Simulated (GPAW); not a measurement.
# I (Fmmm) in GPAW: further runs

One crystal, I, is run at these levels: LDA; tasks: band structure, equation of state.

Everything below comes from runs of GPAW 26.7.0. Logs are shortened: lines on timing, memory, paths and dates and some standing lists are left out, and cuts for length are marked. The log counts tension as positive stress, the text compression.

## Step 1: Starting point

It takes space group Fmmm (No. 69, orthorhombic). Conventional cell: a = 4.384 Å, b = 4.731 Å, c = 7.820 Å, α = 90.00°, β = 90.00°, γ = 90.00°. Around I (site symmetry mmm) lie 4 I at 3.23 Å.

## Step 2: Band structure, LDA, spin-orbit coupling, no magnetisation

run.py reads:

```python
import numpy as np
from ase.dft.bandgap import bandgap
from ase.io import read, write
from ase.units import GPa
from gpaw import GPAW, PW
from gpaw.spinorbit import soc_eigenstates

atoms = read('I.xyz')

calc = GPAW(mode=PW(600),
            xc='LDA',
            kpts={'size': (7, 7, 7), 'gamma': True},
            occupations={'name': 'fermi-dirac', 'width': 0.05},
            nbands=10,
            convergence={'density': 1e-05, 'energy': 1e-05},
            maxiter=150,
            txt='gpaw.txt')
atoms.calc = calc
energy = atoms.get_potential_energy()
forces = atoms.get_forces()
stress = atoms.get_stress()
calc.write('gs.gpw')
write('result.traj', atoms)
print(f'Energy: {energy:.6f} eV')
print('Forces (eV/A):')
print(forces.round(4))
print('Stress (GPa):', (stress / GPa).round(3))
print('Fermi level:', round(calc.get_fermi_level(), 4), 'eV')
print(f'Gap: {bandgap(calc)[0]:.4f} eV, direct: {bandgap(calc, direct=True)[0]:.4f} eV')

path = atoms.cell.bandpath('GYCDXGZD1HC,C1Z,XH1,HY,LG', npoints=80, eps=1e-4)
bs_calc = calc.fixed_density(kpts=path, symmetry='off', nbands=20,
                             convergence={'bands': 'CBM+6.0', 'eigenstates': 1e-6}, txt='bands.txt')
bs = bs_calc.band_structure()
bs.write('bs.json')
print(f'Gap on the path: {bandgap(bs_calc)[0]:.4f} eV')

soc = soc_eigenstates(bs_calc, theta=0, phi=0)
np.savetxt('soc_bands.dat', soc.eigenvalues(), fmt='%.4f')
mesh = soc_eigenstates('gs.gpw', theta=0, phi=0)
np.savetxt('soc_mesh.dat', mesh.eigenvalues(), fmt='%.4f')
print('Fermi level with spin-orbit coupling:', round(mesh.fermi_level, 4), 'eV')
```

I.xyz reads:

```xyz
1
Lattice="0.0000000000 2.3656004428 3.9098401324 2.1922454667 0.0000000000 3.9098401324 2.1922454667 2.3656004428 0.0000000000" Properties=species:S:1:pos:R:3 pbc="T T T"
I      0.0000000000      0.0000000000      0.0000000000
```

Potentials or basis: the program's PAW data sets (release 1.2.1) made for this functional, pw.

The run is started by

```console
OMP_NUM_THREADS=1 python run.py
```

gpaw.txt:

```text
__  _  _
 | _ |_)|_||  |
 |__||  | ||/\| - 26.7.0

Input parameters:
  mode=PW(ecut=600.0),
  convergence={'density': 1e-05, 'energy': 1e-05},
  kpts=MonkhorstPack(size=(7, 7, 7), gamma=True),
  maxiter=150,
  nbands=10,
  occupations=Occupations(name='fermi-dirac', width=0.05),
  xc=XC(name='LDA')

Diagonalizing LCAO Hamiltonian
Converting LCAO to pw mode

       I

Atoms  # Å, Bohr magnetons
|   | symbol |        x |        y |        z |    initial magnetic moments |
|---|--------|----------|----------|----------|-----------------------------|
| 0 |      I | 0.000000 | 0.000000 | 0.000000 | ( 0.0000,  0.0000,  0.0000) |

Unit cell  # Å
| periodic |        x |        y |        z |  lengths |    angles |
|----------|----------|----------|----------|----------|-----------|
|      yes | 0.000000 | 2.365600 | 3.909840 | 4.569783 | 70.583691 |
|      yes | 2.192245 | 0.000000 | 3.909840 | 4.482498 | 67.685544 |
|      yes | 2.192245 | 2.365600 | 0.000000 | 3.225214 | 41.730765 |

Number of symmetries: 8
Symmetry operations  # r_c * U_cc + t_c -> r_c
|   | kind |            matrix            |
|---|------|------------------------------|
| 0 |  σ   |  1, 0, 0,  1, 0,-1,  1,-1, 0 |
| 1 |  E   |  1, 0, 0,  0, 1, 0,  0, 0, 1 |
| 2 |  C2  |  0, 1,-1,  1, 0,-1,  0, 0,-1 |
| 3 |  σ   |  0, 1,-1,  0, 1, 0, -1, 1, 0 |
| 4 |  C2  |  0,-1, 1,  0,-1, 0,  1,-1, 0 |
| 5 |  σ   |  0,-1, 1, -1, 0, 1,  0, 0, 1 |
| 6 |  i   | -1, 0, 0,  0,-1, 0,  0, 0,-1 |
| 7 |  C2  | -1, 0, 0, -1, 0, 1, -1, 1, 0 |

BZ-sampling:
  Number of BZ points: 343
  Number of IBZ points: 64

  Monkhorst-Pack size: [7, 7, 7]
  Monkhorst-Pack shift: [0, 0, 0]

K-points  # in reciprocal-cell coordinates
|     |                                coordinates |     weight |
|-----|--------------------------------------------|------------|
|   0 | (  0.00000000,   0.00000000,   0.00000000) | 0.00291545 |
|   1 | (  0.00000000,   0.14285714,   0.14285714) | 0.00583090 |
|   2 | (  0.00000000,   0.28571429,   0.28571429) | 0.00583090 |
|   3 | (  0.00000000,   0.42857143,   0.42857143) | 0.00583090 |
|   4 | (  0.14285714,  -0.42857143,  -0.42857143) | 0.01166181 |
|   5 | (  0.14285714,  -0.28571429,  -0.42857143) | 0.01166181 |
|   6 | (  0.14285714,   0.00000000,   0.14285714) | 0.00583090 |
|   7 | (  0.14285714,   0.14285714,   0.00000000) | 0.00583090 |
|   8 | (  0.14285714,   0.14285714,   0.14285714) | 0.02332362 |
|   9 | (  0.14285714,   0.14285714,   0.28571429) | 0.01166181 |
| ... |                                            |            |
|  63 | (  0.42857143,   0.42857143,   0.42857143) | 0.02332362 |

Plane wave coefficients: 1381
Cutoff: 600.0 eV

Spin-components: 1 (collinear spins)
Bands:           10
Projectors:      5
Spin-degeneracy: 2
Datatype:        complex128

Parallelization:
  kpt:    1
  domain: 1
  band:   1

Density:
  Valence electrons: 7.0
  Components: 1
  Grid points: [27 27 27]
  Charge: 0.0  # |e|

Potential:
  Grid points: [27 27 27]

species:
  I:
    name:    Iodine
    Z:       53.0
    valence: 7
    core:    46
    charge:  0.0  # [|e|]
    compensation charges:
      type: gauss
      rc: 0.37  # [Å]
      lmax: 2
    cutoffs:
      filter: 2.06  # [Å]
      core: 2.90  # [Å]
    projectors
    | kind |    occ | energy [eV] | rcut [Å] |
    |------|--------|-------------|----------|
    |   5s |  2.000 |     -17.626 |    1.164 |
    |   5p |  5.000 |      -7.241 |    1.164 |
    |    s |        |       9.585 |    1.164 |
    |    p |        |      19.970 |    1.164 |
    |    d |        |       0.000 |    1.164 |

    Using partial waves for I as LCAO basis

Reference energy: -193383.485229  # eV

eigensolver:
  PPCG
  Converge bands: occupied
  niter=2

density mixing:
  MSR1-Mixer
  Pratt-step length: 0.05
  Maximum mixing coefficient: 0.75
  Old densities: 10
  SVD Regularization: 0.005
  Good broyden scale: 1.0
  Trust region scale: 1.0
  Backstep threshold: 4.0
  History deletion threshold: 6.0
  Fourier metric: weight=20.0, sigma=0.015

occupation numbers:
  Fermi-Dirac:
    width: 0.0500  # eV

poisson solver:
  ecut: 4800.0  # eV

xc functional:
  name: None

convergence criteria:
[... 6 lines left out ...]
|iter     | |      energy | eigst |  dens |
|---------|-|-------------|-------|-------|
|iter:   1| |   -1.892837 | -0.87 |       |
|iter:   2| |   -1.888139 | -2.93 | -1.33 |
|iter:   3| |   -1.850035 | -2.67 | -1.36 |
|iter:   4| |   -1.848599 | -4.06 | -1.99 |
|iter:   5| |   -1.848534 | -5.12 | -2.52 |
|iter:   6| |   -1.848533c| -6.71 | -3.15 |
|iter:   7| |   -1.848533c| -7.55c| -4.23 |
|iter:   8| |   -1.848533c| -8.22c| -4.90 |
|iter:   9| |   -1.848533c| -8.79c| -5.95c|

Converged in 9 steps
Energy contributions relative to reference atoms: (reference = -193383.485229)

Energy contributions:
  Kinetic:          -0.768909
  Coulomb:           0.849536
  Zero:             -0.004415
  External:          0.000000
  Xc:               -1.921662
  Entropy:          -0.006167
  Spinorbit:         0.000000
  ----------------------------
  Free energy:      -1.851616
  Extrapolated:     -1.848533

dipole moment: (-21.630472, -23.340933, -38.577654)  # |e|*Ang

Fermi level: 2.970
Eigenvalues  # (at kpt = [0.000, 0.000, 0.000])
| band index |      eig [eV] | occ [0-2] |
|------------|---------------|-----------|
|          0 |       -10.835 |     2.000 |
|          1 |         1.213 |     2.000 |
|          2 |         3.848 |     0.000 |
|          3 |         4.135 |     0.000 |
|          4 |         7.385 |     0.000 |
|          5 |        10.748 |     0.000 |
|          6 |        11.288 |     0.000 |
|          7 |        15.370 |     0.000 |
|          8 |        15.682 |     0.000 |
|          9 |        15.683 |     0.000 |

No gap
No difference between direct/indirect transitions

Forces  # eV/Ang
|       x |       y |        z |
|---------|---------|----------|
| 0.00000 | 0.00000 | -0.00000 |  # I    0

Stress tensor  # eV/Ang^3
|        x |         y |         z |
|----------|-----------|-----------|
| 0.014507 |  0.000000 |  0.000000 |
| 0.000000 |  0.017932 | -0.000000 |
| 0.000000 | -0.000000 |  0.006335 |

# Writing to gs.gpw (mode='')
```

Wall time 37 s (1 thread of Arm Neoverse V2, shared host); peak memory 0.25 GiB.

What came out:

| Property | Result |
| --- | --- |
| Free energy | -1.8516 eV |
| Pressure | -2.1 GPa |
| Band gap along the path | none (metal or under the smearing width) |

Levels at the corners of the path, in eV from the Fermi level:
| point | band 6 | band 7 | band 8 | band 9 | band 10 | band 11 |
| --- | --- | --- | --- | --- | --- | --- |
| Γ | 0.50 | 1.46 | 1.46 | 4.30 | 4.30 | 7.67 |
| Y | -3.37 | -0.35 | -0.35 | 3.90 | 3.90 | 6.57 |
| C | -3.23 | -0.99 | -0.99 | 5.27 | 5.27 | 6.78 |
| D | -3.46 | -0.78 | -0.78 | 4.02 | 4.02 | 5.85 |
| X | -3.54 | -0.64 | -0.64 | 3.84 | 3.84 | 5.69 |
| Γ | 0.50 | 1.46 | 1.46 | 4.30 | 4.30 | 7.67 |
| Z | 0.17 | 1.23 | 1.23 | 7.09 | 7.09 | 7.23 |
| D1 | -3.46 | -0.78 | -0.78 | 4.02 | 4.02 | 5.85 |
| H | -3.52 | -0.61 | -0.61 | 3.96 | 3.96 | 6.09 |
| C | -3.23 | -0.99 | -0.99 | 5.27 | 5.27 | 6.78 |
| C1 | -3.23 | -0.99 | -0.99 | 5.27 | 5.27 | 6.78 |
| Z | 0.17 | 1.23 | 1.23 | 7.09 | 7.09 | 7.23 |
| X | -3.54 | -0.64 | -0.64 | 3.84 | 3.84 | 5.69 |
| H1 | -3.52 | -0.61 | -0.61 | 3.96 | 3.96 | 6.09 |
| H | -3.52 | -0.61 | -0.61 | 3.96 | 3.96 | 6.09 |
| Y | -3.37 | -0.35 | -0.35 | 3.90 | 3.90 | 6.57 |
| L | -1.71 | 1.75 | 1.75 | 4.66 | 4.66 | 9.26 |
| Γ | 0.50 | 1.46 | 1.46 | 4.30 | 4.30 | 7.67 |

Caveat: spin-orbit coupling was added after a scalar SCF, so levels and gaps hold it while energy, forces, pressure and moments don't; this program's spin-orbit splittings come out too wide for heavy elements.

## Step 3: Equation of state, LDA

run.py reads:

```python
from ase import Atoms
from ase.eos import EquationOfState
from ase.io import Trajectory
from ase.units import GPa
from gpaw import GPAW, PW

atoms = Atoms(['I'],
              cell=[[0.0, 2.3656004428, 3.9098401324],
                    [2.1922454667, 0.0, 3.9098401324],
                    [2.1922454667, 2.3656004428, 0.0]],
              scaled_positions=[[0.0, 0.0, 0.0]],
              pbc=True)

traj = Trajectory('eos.traj', 'w')
volumes, energies = [], []
for x in [0.94, 0.96, 0.98, 1.0, 1.02, 1.04, 1.06]:
    a = atoms.copy()
    a.set_cell(atoms.cell * x**(1 / 3), scale_atoms=True)
    calc = GPAW(mode=PW(800),
                xc='LDA',
                kpts={'size': (7, 7, 7), 'gamma': True},
                occupations={'name': 'fermi-dirac', 'width': 0.05},
                setups='hgh',
                nbands=-7,
                convergence={'density': 1e-05, 'energy': 1e-05},
                maxiter=150,
                txt=f'eos-{x:.2f}.txt')
    a.calc = calc
    energies.append(a.get_potential_energy(force_consistent=True))
    volumes.append(a.get_volume())
    p = -a.get_stress()[:3].mean() / GPa
    calc.write(f'eos-{x:.2f}.gpw')
    traj.write(a)
    print(f'{x:.2f} {volumes[-1]:10.4f} A^3 {energies[-1]:14.6f} eV {p:9.3f} GPa', flush=True)

v0, e0, B = EquationOfState(volumes, energies, eos='birchmurnaghan').fit()
print(f'V0 = {v0:.4f} A^3, E0 = {e0:.6f} eV, B0 = {B / GPa:.2f} GPa')
```

Potentials or basis: HGH pseudopotentials, pw.

The run is started by

```console
OMP_NUM_THREADS=1 python run.py
```

Wall time 2.4 min (1 thread of Arm Neoverse V2, shared host); peak memory 0.31 GiB.

The run converged. Its results:

```
Equilibrium volume                        : 37.82 Å³/atom (rough: see the caveat)
Bulk modulus at fixed shape and positions : 33 GPa (rough)
```

Energy against volume, from the lowest point:
| volume (Å³/atom) | energy (meV/atom) |
| --- | --- |
| 38.120 | 0.00 |
| 38.931 | 2.93 |
| 39.742 | 8.86 |
| 40.553 | 17.42 |
| 41.364 | 28.27 |
| 42.175 | 41.12 |
| 42.986 | 55.70 |

Caveat: the minimum lies near or beyond the end of the volumes run; the cell was scaled at fixed shape and fractional positions, which overstates the stiffness of a crystal with free parameters, most of all of layers and chains; HGH potentials are hard and often keep d shells in the core, so these values are rough.
